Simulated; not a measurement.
## Electric field gradients in K5CuCO5

The cell is a computed structure from the Materials Project (it need not be an observed phase), taken as it stands.

Space group Aem2 (No. 39); a = 8.8654, b = 10.9398, c = 10.6539 Å.

```
site  Wyckoff  site symmetry       x       y       z
  K1       4c            .m.  0.7589  0.7500  0.7146
  K2       8d              1  0.7486  0.0348  0.5042
  K4       4c            .m.  0.7656  0.7500  0.3008
  K9       4b            ..2  0.5000  0.0000  0.2479
  Cu       4a            ..2  0.0000  0.0000  0.2509
   C       4c            .m.  0.4859  0.2500  0.5209
 O15       8d              1  0.7971  0.0137  0.2515
 O19       4c            .m.  0.4411  0.7500  0.6272
 O20       8d              1  0.4481  0.1466  0.4686
```

One atom of each set is listed; the run and its k-mesh use a cell of 24 atoms with edges of 8.87, 7.64, 7.64 Å.

Level of theory: DFT, PBE, plane waves and PAW, scalar-relativistic, 420 eV cutoff, Γ-centred 3×3×3 k-points, Fermi–Dirac smearing 0.02 eV.

V_zz is the principal component of the electric field gradient with the largest magnitude, η = (V_xx − V_yy)/V_zz and C_Q = eQV_zz/h. ν_Q = 3|C_Q|/[2I(2I − 1)].

K-41: I = 3/2, Q = 73.40 mb; 65Cu: I = 3/2, Q = -204.0 mb; 17O: I = 5/2, Q = -25.58 mb. Q values from Pyykkö, Mol. Phys. 116, 1328 (2018).

Problem. What field gradients does the calculation give at each kind of site?

Solution. 

| site | atoms | first shell | C_Q (MHz) | η | ν_Q (MHz) |
| --- | --- | --- | --- | --- | --- |
| K1 | 2 | 3 O at 2.64–2.97 Å; also 2 O at 3.39 Å | -12.1 | 0.47 | 6.04 |
| K2 | 4 | 5 O at 2.67–3.18 Å; also 2 K at 3.43–3.53 Å | -7.58 | 0.49 | 3.79 |
| K4 | 2 | 5 O at 2.60–2.95 Å | -4.53 | 0.73 | 2.27 |
| K9 | 2 | 8 O at 2.64–3.41 Å; also 8 K at 3.43–3.65 Å | -6.91 | 0.09 | 3.46 |
| Cu | 2 | 2 O at 1.81 Å, angle 180° | 32.4 | 0.05 | 16.2 |
| O15 | 4 | 1 Cu at 1.81 Å; also 5 K at 2.64–2.95 Å | -3.14 | 0.11 | 0.471 |
| O19 | 2 | 1 C at 1.31 Å; also 6 K at 2.60–3.18 Å | 7.62 | 0.88 | 1.14 |
| O20 | 4 | 1 C at 1.31 Å; also 4 K at 2.67–2.96 Å | 7.70 | 0.88 | 1.15 |

At Cu V_zz points along the line of its two bonds (within 1°). At O15 V_zz points along its bond to Cu (within 1°).

C has no stable isotope with a ground-state quadrupole moment in the table, so these sites are left out.

The largest force is 0.3 eV/Å, so the atoms aren't at the calculated equilibrium and relaxing them would move these values. Semilocal functionals underestimate gradients at Cu(I) with two or three neighbours, in Cu₂O by a fifth to nearly a half.

Cost: the run behind this (24 atoms in its input) took 46 s (wall time) on one thread of Intel Xeon 6975P-C (Granite Rapids). Command: `dft run input.yaml --threads 1 --pin off --max-ram 2560MiB --backend cpu --events-out ev --progress --plain --runs-dir out`. The host was shared with other jobs. The program was a development build.
